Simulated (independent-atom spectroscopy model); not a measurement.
**Electron backscattering and penetration of Ag₃P₁₁**

Material: Ag₃P₁₁, density 3.879 g/cm³ (from a cell in the Crystallography Open Database). Simulated by single-scattering Monte Carlo in a thick homogeneous target (6000 tracks per energy, so values carry statistical noise): Dirac partial-wave elastic cross sections of free atoms and continuous slowing down by the Joy-Luo formula, without straggling or secondary electrons. Tracks are followed down to 3 % of the beam energy or 100 eV, whichever is larger.

Beam tilt 60° from the normal.

```tsv
beam (keV)	backscatter coefficient	mean exit energy / beam energy	depth holding 99 % of tracks (nm)	median deposition depth (nm)	radius holding 90 % of exits (nm)
2	0.47	0.72	53	12	36
20	0.50	0.78	2100	550	1300
30	0.51	0.78	4200	1100	2700
```

Run: 1.4 s of CPU time on 1 thread of Intel(R) Xeon(R) Processor @ 2.60GHz (shared host), peak memory 0.87 GiB.
